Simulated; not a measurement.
A plane-wave DFT run (scalar-relativistic PAW potentials unless the input names others): input and command.

```yaml
crystal:
  lattice:
    - [2.9813461409, 0.0, 0.0]
    - [0.0, 2.9813461409, 0.0]
    - [0.0, 0.0, 2.9813461409]
  atoms:
    - { symbol: Al, position: [0.0, 0.0, 0.0] }
    - { symbol: Pd, position: [0.5, 0.5, 0.5] }
basis:
  ecutwfc: 420
  ecutrho_ratio: 2
kpoints:
  mp_grid: { grid: [14, 14, 14] }
hamiltonian:
  xc: pbe
scf:
  occupations: { method: gaussian, width: 0.1 }
  max_iter: 60
output:
  forces: true
  eigenvalues: true
  stress: true
```

```bash
dft run input.yaml --threads 1 --pin off --max-ram 2560MiB --backend cpu --events-out ev --progress --plain --runs-dir out
```

Abridged log:
```
Warning: basis.ecutrho_ratio = 2 (ecutrho = 840 eV) is below the records' recommended 1680 eV
settings of this run that can trade accuracy for cost: basis.ecutrho_ratio < 4. Do not mix this run's numbers with those of runs without the same settings; the input reference describes each key
Pseudopotentials: kind: paw
Pseudopotential: Al, paw, valence charge 3, recommended cutoff 420 eV (normal)
Pseudopotential: Pd, paw, valence charge 18, recommended cutoff 420 eV (normal)
Functional definition: PBE
Crystal: 2 atoms, lattice volume = 26.499 Å³
Basis set: ecut = 420 eV, 485 PW (Γ), exchange–correlation on 36×36×36 points (8 copies of the dense FFT grid, shifted against one another)
Bands: 15, of which v1, the nominal top of the filled ones, is band 11 counted from 1 (10 counted from 0)
Symmetry: 48 space group operations
Space group: Pm-3m (ITA 221), of the structure as read, at distance tolerance 3.0e-5 Å
k-points: 120 of 2744
Initial density: superposition of atomic densities (neutral atoms: chi_scale 0, normalization atom), corrected by the library's trained network
Initial wavefunctions: pseudopotential atomic-orbital guess
Functional: x = pbe(κ = 0.804, μ = 0.21951497), c = pbe(β = 0.06672455)
SCF iter   1: F=—  HF=-7511.944664 eV  |F-HF|=—  |Δ(HF+E_count)|=         —  Δρ=1.66e-3  dr2=6.81e-4  ethr=1.77e-3  ⟨swp⟩=5.4  Hψ=9670  notcnv=0
SCF iter   2: F=—  HF=-7511.944658 eV  |F-HF|=—  |Δ(HF+E_count)|=   5.67e-6  Δρ=1.02e-3  dr2=3.04e-4  ethr=3.24e-6  ⟨swp⟩=1.2  Hψ=2824  notcnv=0
SCF iter   3: F=—  HF=-7511.944646 eV  |F-HF|=—  |Δ(HF+E_count)|=   1.23e-5  Δρ=1.70e-4  dr2=7.24e-6  ethr=1.45e-6  ⟨swp⟩=2.1  Hψ=2365  notcnv=0
SCF iter   4: F=—  HF=-7511.944784 eV  |F-HF|=—  |Δ(HF+E_count)|=   1.39e-4  Δρ=6.69e-5  dr2=2.96e-7  ethr=3.45e-8  ⟨swp⟩=2.0  Hψ=2514  notcnv=0
SCF iter   5: F=-7511.944784 eV  HF=-7511.944784 eV  |F-HF|=3.99e-8  |Δ(HF+E_count)|=   3.22e-7  Δρ=1.53e-5  dr2=4.74e-8  ethr=1.41e-9  ⟨swp⟩=2.6  Hψ=2882  notcnv=0
SCF iter   6: F=-7511.944784 eV  HF=-7511.944784 eV  |F-HF|=1.37e-9  |Δ(HF+E_count)|=   9.60e-9  Δρ=4.06e-6  dr2=2.38e-9  ethr=2.26e-10  ⟨swp⟩=3.0  Hψ=6061  notcnv=0
SCF 1 converged in 6 iterations: F = -7511.944784 eV  dr2 = 2.38e-9
SCF converged after 6 iterations
Free energy (F): -7511.944784 eV
Harris-Foulkes:  -7511.944784 eV  (|F-HF|=1.37e-9)
Internal energy: -7511.940609 eV  (E = F + TS)
E sigma→0 (E₀):  -7511.942697 eV
Entropy (-TS):   -0.004175 eV (-2.088 meV/atom)
Fermi energy:    17.188064 eV
--- Forces (eV/Å), atoms counted from 1 ---
  atom   1  Al     0.00000000     0.00000000     0.00000000
  atom   2  Pd     0.00000000     0.00000000     0.00000000
--- Stress (GPa, compression-positive) ---
       18.176951       0.000000       0.000000
        0.000000      18.176951       0.000000
        0.000000       0.000000      18.176951
  P = ⅓ Tr σ = 18.1770 GPa (181.770 kbar)
settings of this run that can trade accuracy for cost: basis.ecutrho_ratio < 4. Do not mix this run's numbers with those of runs without the same settings; the input reference describes each key
```

One setting here is unusual or wrong in general: a density cutoff too low for products of the waves, which reach up to 4 times the waves' cutoff (basis.ecutrho_ratio: not typed → 2). For this cell it did little harm to the result: the run converged in 6 SCF iterations (reference: 6) with an energy at zero smearing 0.44 meV/atom below the reference's, pressure 18.18 GPa, largest force 0.000 eV/Å, no gap on the mesh. A reference run from the same start on usual settings converged with pressure 18.11 GPa, largest force 0.000 eV/Å, no gap on the mesh.

The run took 2.8 s on 1 thread of Arm Neoverse V2, with other jobs on the host, peak memory 0.31 GiB.